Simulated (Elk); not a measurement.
## ZnS (Wurtzite-2H) in Elk: the effect of functional

Crystal: ZnS (Wurtzite-2H).

```xyz
4
Lattice="3.8110 0.0000 0.0000 -1.9055 3.3004 0.0000 0.0000 0.0000 6.2340" Properties=species:S:1:pos:R:3 pbc="T T T"
Zn    1.9055    1.1001    3.1170
Zn    0.0000    2.2003    0.0000
S     1.9055    1.1001    5.5171
S     0.0000    2.2003    2.4001
```

Alike in all runs:

| Item | Value |
| --- | --- |
| Program | Elk 11.2.3 (patched build) |
| Task | band structure |
| Potentials or basis | APW+lo |
| rgkmax | 8 |
| k mesh | 8 × 8 × 5 |
| Occupations | fermi-dirac, width 0.05 eV |
| Spin | no spin polarisation |

```csv
functional,gap on the mesh (eV)
PBEsol,2.11
LDA,?
TB-mBJ,3.90
```

**Question.** What does the run with functional LDA give?

**Answer.** gap on the mesh 1.99 eV.

Caveats: some core charge leaks from the spheres; this is a model potential without an energy functional, so only levels have meaning (some runs).

Wall time of the runs with 4 atoms in the input: LDA band structure, 57 s; PBEsol band structure, 59 s; TB-mBJ band structure, 5.4 min. They ran on 8 threads of Arm Neoverse V2. Launch command: `OMP_NUM_THREADS=8 elk`. Each time covers all that its run computed. The hosts were shared with other jobs.
